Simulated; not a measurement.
# NbRh3: lattice vibrations and screening, part 3 of 3

This session takes NbRh3 and sets out to relax the cell, tighten the relaxation for response calculations, compute the phonons at Γ and, if it has a gap, its response to an electric field and read the electric field gradients at the nuclei.

DFT PBEsol, scalar-relativistic, plane waves, PAW. The steps go on from the part before.

## 5. Zone-centre modes

The input, input.yaml:

```yaml
crystal:
  lattice:
    - [3.8471397106, 0.0, 0.0]
    - [0.0, 3.8471397106, 0.0]
    - [0.0, 0.0, 3.8471397106]
  atoms:
    - { symbol: Nb, position: [0.0, 0.0, 0.0] }
    - { symbol: Rh, position: [0.0, 0.5, 0.5] }
    - { symbol: Rh, position: [0.5, 0.0, 0.5] }
    - { symbol: Rh, position: [0.5, 0.5, 0.0] }
basis:
  ecutwfc: 420
kpoints:
  mp_grid: { grid: [12, 12, 12] }
hamiltonian:
  xc: pbesol
scf:
  occupations: { method: fermi_dirac, width: 0.15 }
output:
  eigenvalues: true
phonons:
  method: dfpt
  eigenvectors: true
```

Started as:

```sh
> dft run input.yaml --threads 2 --pin off --max-ram 5120MiB --backend cpu --events-out ev --progress --plain --runs-dir out
```

The program printed:

```text
Warning: RAYON_NUM_THREADS=2 ignored (pool sized by the plan → 2); use --threads N
band count auto-derived: 40 (N_el = 64.0; filled up to band 32; 39 by the electrons, moments and atoms)
zone centre: on kpoints.mp_grid the ground state, and the responses unless they are solved on pairs of k-points, stand on 343 of the mesh's 1728 k-points, reduced under 8 symmetry operations, with k and −k counted as one. Each operation leaves every solved displacement unchanged or reverses it
Engine: dft, x86_64-unknown-linux-gnu
Pseudopotentials: kind: paw
Pseudopotential: Nb, paw, valence charge 13, recommended cutoff 420 eV (normal), Nb.paw
Pseudopotential: Rh, paw, valence charge 17, recommended cutoff 420 eV (normal), Rh.paw
Functional definition: PBEsol
  exchange = pbesol_x
  correlation = pbesol_c
Crystal: 4 atoms, lattice volume = 56.940 Å³
Basis set: ecut = 420 eV, 1141 PW (Γ), exchange–correlation on 54×54×54 points (8 copies of the dense FFT grid, shifted against one another)
Bands: 40, of which v1, the nominal top of the filled ones, is band 32 counted from 1 (31 counted from 0)
Symmetry: 48 space group operations
k-points: 343 of 1728 (irreducible under 8 space group operations)
Non-local potential: Nb, projectors of the file, l = 0: 3, l = 1: 2, l = 2: 2, l = 3: 1
Non-local potential: Rh, projectors of the file, l = 0: 3, l = 1: 2, l = 2: 2, l = 3: 1
PAW form: soft (Blöchl's): semilocal exchange-correlation on the pseudo side does not see the compensation charge
PAW frozen core: Nb, regenerated for the run's functional, and the local potential with it (the file was generated under x = pbe(κ = 0.804, μ = 0.2195149727645171), c = pbe(β = 0.06672455060314922))
PAW frozen core: Rh, regenerated for the run's functional, and the local potential with it (the file was generated under x = pbe(κ = 0.804, μ = 0.2195149727645171), c = pbe(β = 0.06672455060314922))
PAW one-centre angular grid: Nb, 590 points (default); XC on 64 Gauss nodes
PAW one-centre angular grid: Rh, 590 points (default); XC on 64 Gauss nodes
Initial density: superposition of atomic densities (neutral atoms: chi_scale 0, normalization atom), corrected by the library's trained network
Initial wavefunctions: pseudopotential atomic-orbital guess
Functional: x = pbesol(κ = 0.804, μ = 0.12345679012345678), c = pbesol(β = 0.046)
SCF iter   1: F=—  HF=-23513.973480 eV  |F-HF|=—  |Δ(HF+E_count)|=         —  Δρ=8.93e-3  dr2=4.45e-2  ethr=1.77e-3  ⟨swp⟩=5.5  Hψ=46729  notcnv=0
preconditioner: auto → Kerker (q_TF=auto, 2.782 Å⁻¹)  [metal: Δε(μ)=0.033 eV  Ē_g=6.116 eV  σ=0.150 eV  W_gap=0.05  n_scr=18 (ndim 8)  ℏωp=27.8 eV  f_vac=0.000  D(μ)=2.33/eV (n_scr^D=18)]
SCF iter   2: F=—  HF=-23513.968296 eV  |F-HF|=—  |Δ(HF+E_count)|=   5.18e-3  Δρ=3.86e-3  dr2=7.85e-3  ethr=6.95e-5  ⟨swp⟩=2.0  Hψ=20058  notcnv=0
SCF iter   3: F=—  HF=-23513.966374 eV  |F-HF|=—  |Δ(HF+E_count)|=   1.92e-3  Δρ=6.53e-4  dr2=7.99e-5  ethr=1.23e-5  ⟨swp⟩=2.0  Hψ=18391  notcnv=0
SCF iter   4: F=—  HF=-23513.966368 eV  |F-HF|=—  |Δ(HF+E_count)|=   5.85e-6  Δρ=9.92e-5  dr2=5.16e-6  ethr=1.25e-7  ⟨swp⟩=2.4  Hψ=24059  notcnv=0
SCF iter   5: F=—  HF=-23513.966368 eV  |F-HF|=—  |Δ(HF+E_count)|=   5.97e-7  Δρ=2.39e-5  dr2=3.06e-7  ethr=8.06e-9  ⟨swp⟩=1.5  Hψ=19049  notcnv=0
SCF iter   6: F=—  HF=-23513.966368 eV  |F-HF|=—  |Δ(HF+E_count)|=   2.17e-8  Δρ=4.26e-6  dr2=9.89e-9  ethr=4.78e-10  ⟨swp⟩=1.1  Hψ=13755  notcnv=0
SCF iter   7: F=—  HF=-23513.966368 eV  |F-HF|=—  |Δ(HF+E_count)|=   1.31e-9  Δρ=1.31e-6  dr2=9.18e-10  ethr=1.55e-11  ⟨swp⟩=2.1  Hψ=19904  notcnv=0
SCF iter   8: F=—  HF=-23513.966368 eV  |F-HF|=—  |Δ(HF+E_count)|=  1.71e-10  Δρ=2.46e-7  dr2=1.60e-11  ethr=1.43e-12  ⟨swp⟩=2.0  Hψ=18697  notcnv=0
SCF iter   9: F=-23513.966368 eV  HF=-23513.966368 eV  |F-HF|=3.64e-12  |Δ(HF+E_count)|=    0.00e0  Δρ=5.78e-8  dr2=1.06e-12  ethr=1.00e-12  ⟨swp⟩=5.0  Hψ=53124  notcnv=0
SCF 1 converged in 9 iterations: F = -23513.966368 eV  dr2 = 1.06e-12
DFPT response loops at Γ: preconditioner auto → Kerker (q_TF=auto, 2.782 Å⁻¹) (partly filled bands, converged f_vac=0.000); β = 1.00, the filter's whole step (`scf.mixing.beta` (0.50) is not read by the response loops under this deck's `scf.mixing.preconditioner`; to damp them name `kerker` or `kerker_dos`, under which they read `scf.mixing.beta`, and type it under 1.00, their step now; both keys bind the ground state too); Broyden in place of MSR1
SCF converged after 9 iterations
Free energy (F): -23513.966368 eV
Harris-Foulkes:  -23513.966368 eV  (|F-HF|=3.64e-12)
Internal energy: -23513.784399 eV  (E = F + TS)
E sigma→0 (E₀):  -23513.875384 eV
Entropy (-TS):   -0.181968 eV (-45.492 meV/atom)
Fermi energy:    21.969586 eV
--- Per-component energies (eV) ---
  E_band       = -299.266366
  E_kinetic    = 2118.767746
  E_local      = -5480.623677  (includes V_loc(G=0)·N_el)
  E_nonlocal   = 1187.729231
  E_hartree    = 1924.159534
  E_xc         = -839.065594
  E_vxc        = -1050.025620  (∫ρ·V_xc dr)
  E_paw        = -13588.752391  (= ΣΔE_a)
  E_vpaw       = -923.435510  (= ΣTr[D̂ρ^β])
  E_aug_tail   = 0.002445  (compensation charges beyond the density's cutoff)
  E_ewald      = -8837.019002
  E_core_change = 1.017308  (= ΣΔE_core)
  E_smearing   = -0.181968  (= −TS)
  E_closure    = 0.000000  (closes the sum)
  Σ components = -23513.966368   (vs F -23513.966368, Δ=0.00e0)
--- Band table (eV; the first three rows and the last of 343) ---
  k-point 0: bands = ["-56.6047", "-56.5059", "-56.5059", "-33.2895", "-24.7038", "-24.7038", "-24.7038", "-24.4586", "-24.4586", "-24.4586", "-24.2395", "-24.2395", "-24.2395", "-9.3610", "-9.3610", "-9.3610", "14.2597", "15.7279", "15.7279", "16.0744", "16.3044", "16.3044", "16.3044", "19.3294", "19.3294", "19.3294", "21.4035", "21.4035", "22.4346", "22.9564", "22.9564", "22.9564", "24.7199", "24.7199", "25.4633", "25.4633", "25.4633", "25.8533", "25.8533", "25.8533"]
  k-point 1: bands = ["-56.6032", "-56.5073", "-56.5058", "-33.2896", "-24.6993", "-24.6993", "-24.6964", "-24.4599", "-24.4599", "-24.4590", "-24.2470", "-24.2427", "-24.2427", "-9.3669", "-9.3622", "-9.3622", "14.3572", "15.7930", "15.8001", "16.1334", "16.3447", "16.3706", "16.3706", "19.2641", "19.3752", "19.3752", "21.3319", "21.4182", "22.3600", "22.6524", "22.6524", "22.9567", "24.4510", "24.6431", "24.9348", "24.9348", "25.3087", "25.8443", "26.5829", "26.5829"]
  k-point 2: bands = ["-56.5988", "-56.5117", "-56.5058", "-33.2902", "-24.6865", "-24.6865", "-24.6748", "-24.4640", "-24.4640", "-24.4604", "-24.2688", "-24.2515", "-24.2515", "-9.3830", "-9.3656", "-9.3656", "14.6422", "15.9766", "16.0094", "16.3049", "16.4641", "16.5678", "16.5678", "19.0771", "19.5082", "19.5082", "21.1274", "21.4564", "21.9424", "21.9424", "22.1382", "22.9573", "23.7001", "24.3272", "24.3272", "24.4408", "24.9418", "25.8209", "27.6381", "27.6381"]
  k-point 342: bands = ["-56.5382", "-56.5382", "-56.5382", "-33.2843", "-24.7904", "-24.7031", "-24.7031", "-24.7031", "-24.3052", "-24.3052", "-24.3052", "-24.2213", "-24.2213", "-9.3924", "-9.3924", "-9.3924", "16.0518", "16.0518", "16.0518", "16.3123", "18.8426", "18.8426", "18.8426", "19.3629", "19.3629", "19.3629", "19.6425", "19.6425", "22.5173", "22.5173", "22.5173", "22.5988", "23.0999", "23.0999", "23.0999", "24.4750", "24.4750", "24.4750", "25.0136", "25.0136"]
--- Phonons (Γ-DFPT): 3 representative perturbations + reference, on 343 of 1728 k-points (Σ response iterations 9) ---
  k mesh reduced under 8 symmetry operations, with k and −k counted as one. Each operation leaves every solved displacement unchanged or reverses it
  ASR residual: 3.038e-3 → 0.000e0 eV/Å²; symmetrization residual: 1.842e-5 eV/Å²
  ASR residual per site (eV/Å²): 3.04e-3 1.64e-3 1.64e-3 1.64e-3
  Γ frequencies (cm⁻¹): 0.00 0.00 0.00 153.98 153.98 153.98 174.72 174.72 174.72 218.78 218.78 218.78
  non-analytic LO–TO correction: not included (Born effective charges unavailable; polar crystals: no LO–TO splitting at Γ)
```

It took 5.1 min on 2 threads of an x86-64 CPU, shared host; peak memory 2.3 GiB.

Optical levels at the zone centre, without the three acoustic modes (i: imaginary):

```tsv
cm⁻¹	meV	modes
154	19.1	3
175	21.7	3
219	27.1	3
```

Displacements in the lowest optical mode (154 cm⁻¹), eigenvector over the root of the mass, scaled so that the longest move is 1. It is one member of a degenerate level, so its direction within the level is arbitrary.

```tsv
atom	x	y	z
Nb1	0.02	-0.39	0.92
Rh2	-0.01	0.09	-0.22
Rh3	0.00	0.17	-0.22
Rh4	0.00	0.09	-0.39
```

Displacements in the highest mode (219 cm⁻¹), eigenvector over the root of the mass, scaled so that the longest move is 1. It is one member of a degenerate level, so its direction within the level is arbitrary.

```tsv
atom	x	y	z
Nb1	0.00	-0.13	-0.15
Rh2	0.00	0.44	0.52
Rh3	0.00	-0.77	0.52
Rh4	0.00	0.44	-0.90
```

## 6. Electric field gradients at the nuclei

Changes to input.yaml since step 5:

```diff
@@ -19,5 +19,11 @@
 output:
+  forces: true
+  stress: true
   eigenvalues: true
-phonons:
-  method: dfpt
-  eigenvectors: true
+  efg: {}
+checkpoint:
+  read: start.run
+  write: ck
+  compress: false
+  write_wavefunctions: false
+  write_every: 100000
```

Started as:

```sh
> dft run input.yaml --threads 2 --pin off --max-ram 5120MiB --backend cpu --events-out ev --progress --plain --runs-dir out
```

The program printed, shortened:

```text
Warning: RAYON_NUM_THREADS=2 ignored (pool sized by the plan → 2); use --threads N
band count auto-derived: 40 (N_el = 64.0; filled up to band 32; 39 by the electrons, moments and atoms)
Nb, Rh: output.efg is read without spin–orbit coupling, which moves field gradients at and beside such atoms by some per cent and up to a factor of two; PAW files take it under magnetization.noncollinear and magnetization.spin_orbit
[...]
[... 1 set-up line as earlier in the session ...]
[...]
            electrostatic potential = -6148.149354 V   contact ρ = none
  atom   2  Rh V_zz =    -3.232421   η = 0.0000   by run symmetry: allowed
            electrostatic potential = -7029.544589 V   contact ρ = none
  atom   3  Rh V_zz =    -3.232421   η = 0.0000   by run symmetry: allowed
            electrostatic potential = -7029.544589 V   contact ρ = none
  atom   4  Rh V_zz =    -3.232421   η = 0.0000   by run symmetry: allowed
            electrostatic potential = -7029.544589 V   contact ρ = none
--- Band table (eV; the first three rows and the last of 84) ---
[...]
```

It took 12 s on 2 threads of an x86-64 CPU, shared host; peak memory 0.51 GiB.

Field gradients at the distinct sites:

```tsv
atom	V_zz (10²¹ V/m²)	η
Nb1	0.000	zero by symmetry
Rh2	-3.23	0.00
```

## 7. Summary of results

What follows sums up all 3 parts. Changes of volume or cell count from the first structure of part 1.

| quantity | value |
| --- | --- |
| relaxed cell | a = 3.847 Å, b = 3.847 Å, c = 3.847 Å, α = 90.00°, β = 90.00°, γ = 90.00° |
| space group (0.01 Å) | Pm-3m (No. 221) |
| volume | 14.23 Å³/atom |
| formation energy (elements from runs with the same settings, not shown) | -0.55 eV/atom |
| optical modes at Γ | 154 to 219 cm⁻¹ |
| largest V_zz, in size | 3.23 ×10²¹ V/m² at Rh |

**Reading.** The cell shrank by 1.4 % in volume on relaxing. The start is a reported cell, which holds thermal expansion that this zero-temperature run lacks. No zone-centre mode is imaginary. That tests stability at Γ alone. The largest field gradient is at Rh2 (-3.23 ×10²¹ V/m²); where the nucleus has a quadrupole moment, the product sets the coupling seen in NMR or NQR. η is zero at all sites: each lies on an axis of threefold or higher symmetry, or has no gradient. Spin-orbit coupling is left out, which matters for gradients at heavy nuclei. In a metal such response values depend on mesh and smearing, which were not converged here.
